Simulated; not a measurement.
LaSe:

```
CELL_PARAMETERS angstrom
0.00000 3.03000 3.03000
3.03000 0.00000 3.03000
3.03000 3.03000 0.00000
ATOMIC_POSITIONS crystal
La 0.00000 0.00000 0.00000
Se 0.50000 0.50000 0.50000
```

Base run:

```yaml
Program: an electronic-structure code
Functional: PBE
Potentials_or_basis: built-in PAW
Cutoff: "420 eV (not typed: the program's choice for these potentials)"
k_mesh: 8 × 8 × 8
Occupations: gaussian, width 0.05 eV
Spin: no spin polarisation
```

Its results: band gap on the k mesh none (metal or under the smearing width); pressure 1.7 GPa.

The run is repeated on the same cell with these changes: functional from PBE to PBEsol; occupations from gaussian, width 0.05 eV to gaussian, width 0.02 eV. What comes out?

Band gap on the k mesh none (metal or under the smearing width); pressure -1.5 GPa.

Caveats: the PAW data sets come from PBE, with cores solved anew for the run's functional, which leaves a small shift of forces and pressure (some runs).

Wall-clock times with 2 atoms in the input: PBE single point, 0.73 s; PBEsol single point, 0.73 s. They ran on 2 threads of Intel Xeon 6975P-C (Granite Rapids). Each time covers all that its run computed. The hosts were shared, and the program was a development build.
